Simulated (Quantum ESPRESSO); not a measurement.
# CuO under changes of volume

One of the cells (11.053 Å³/atom); the others are scaled copies at fixed shape and fractional positions:

```
Cu O
1.0
     1.99097   -2.15355    0.00000
     1.99097    2.15355    0.00000
     0.00000    0.00000    5.15593
Cu O
2 2
Direct
  0.50000 0.00000 0.00000
  0.00000 0.50000 0.50000
  0.50000 0.50000 0.25000
  0.50000 0.50000 0.75000
```

Measurements of this composition are mostly on another form, of space group No. 15.

| Item | Value |
| --- | --- |
| Program | Quantum ESPRESSO 7.5 |
| Functional | PBE |
| Potentials or basis | SSSP 1.3 efficiency PBE |
| Cutoff | 748 eV |
| Density cutoff | 5987 eV |
| k mesh | 9 × 9 × 5 |
| Occupations | fermi-dirac, width 0.05 eV |
| Spin | no spin polarisation |

```tsv
volume (Å³/atom)	energy over the lowest point (meV/atom)	pressure (GPa)
10.390	29.19	12.6
10.611	14.16	8.4
10.832	4.66	4.6
11.053	0.12	1.2
11.274	0.00	-1.8
11.496	3.82	-4.5
11.717	?	?
```

Problem. What does the run at 11.717 Å³/atom give?

Solution. Energy over the lowest point 11.18 meV/atom; pressure -6.9 GPa.

Worked out: A Birch-Murnaghan fit of order 3 (a polynomial in V^(-2/3)) to the other rows has its minimum at 11.17 Å³/atom with B0 = V·E''(V) = 152 GPa and B' = 4.8 at fixed shape and positions, which overstates the stiffness. It gives 11.15 meV/atom at 11.717 Å³/atom, against the run's 11.18, and -dE/dV = -6.5 GPa, against -6.9.

Energies are extrapolated to zero smearing.

Caveats: the run has no spin polarisation.

Cost: 7 timed runs behind this (PBE single point; inputs of 4 atoms) took 72 s to 1.9 min of wall time each (median 97 s), on one thread of AMD EPYC 7R43 (Zen 3). Launch command: `OMP_NUM_THREADS=1 pw.x -in pw.in > pw.out`. The hosts were shared, so the times are rough.
